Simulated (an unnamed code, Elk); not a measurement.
# Do two all-electron codes agree on YTl?

```xyz
2
Lattice="3.7510 0.0000 0.0000 0.0000 3.7510 0.0000 0.0000 0.0000 3.7510" Properties=species:S:1:pos:R:3 pbc="T T T"
Y     1.8755    1.8755    1.8755
Tl    0.0000    0.0000    0.0000
```

Atom numbers follow the list: Y1, Tl2.

The cell is COD entry 1527195, as deposited and not checked against the literature; nothing was relaxed.

Spin–orbit coupling is left out, though it moves levels of the heavy atoms by tenths of an eV or more.

Methods: DFT, PBE, all-electron LAPW, scalar-relativistic (unnamed code); DFT, PBE, all-electron APW+lo, Dirac cores, scalar-relativistic bands (Elk 11.2.3 with local patches).

For LAPW: a Γ-centred 11×11×11 k mesh, Fermi–Dirac smearing of 0.08 eV, basis error target 0.25 meV/atom, no spin polarisation. Elk uses a Γ-centred 8×8×8 k mesh, Fermi–Dirac smearing of 0.0272 eV, R·Kmax = 8 on the mean sphere radius, lmax = 10.

Levels are in eV from the Fermi level of each run, named by the unnamed code's filling and matched by band index.

Q: Give the gap or its absence and band levels at some symmetry points as each program finds them.

A: Gap: none: bands cross the Fermi level, a metal.
```json
{"quantity": "third level below zero at Γ (0.000, 0.000, 0.000)", "unnamed code": "-9.041", "Elk": "-9.027", "difference": "+0.014"}
{"quantity": "highest filled level at Γ (0.000, 0.000, 0.000)", "unnamed code": "-0.156", "Elk": "-0.133", "difference": "+0.023"}
{"quantity": "lowest empty level at Γ (0.000, 0.000, 0.000)", "unnamed code": "3.083", "Elk": "3.119", "difference": "+0.036"}
{"quantity": "third level below zero at M (0.500, 0.500, 0.000)", "unnamed code": "-1.479", "Elk": "-1.458", "difference": "+0.021"}
{"quantity": "highest filled level at M (0.500, 0.500, 0.000)", "unnamed code": "-0.116", "Elk": "-0.091", "difference": "+0.025"}
{"quantity": "lowest empty level at M (0.500, 0.500, 0.000)", "unnamed code": "2.361", "Elk": "2.401", "difference": "+0.040"}
{"quantity": "third empty level at M (0.500, 0.500, 0.000)", "unnamed code": "4.176", "Elk": "4.216", "difference": "+0.040"}
{"quantity": "third level below zero at X (0.000, 0.500, 0.000)", "unnamed code": "-6.898", "Elk": "-6.885", "difference": "+0.013"}
{"quantity": "highest filled level at X (0.000, 0.500, 0.000)", "unnamed code": "-0.019", "Elk": "0.013", "difference": "+0.032"}
{"quantity": "lowest empty level at X (0.000, 0.500, 0.000)", "unnamed code": "0.595", "Elk": "0.630", "difference": "+0.035"}
{"quantity": "third empty level at X (0.000, 0.500, 0.000)", "unnamed code": "3.388", "Elk": "3.439", "difference": "+0.051"}
```

Q: How closely do the listed levels (all under 8 eV) agree, and where least?

A: On average within 30 meV; the largest difference is 51 meV, for the third empty level at X (0.000, 0.500, 0.000). Mesh, smearing or basis can differ between the runs, so the differences give a measure of numerical error and don't rank the programs.

Wall times with 2 atoms in the input: unnamed code, 32 s on one thread (processor not recorded). Time covers all that its run computed. The unnamed code was a development build.
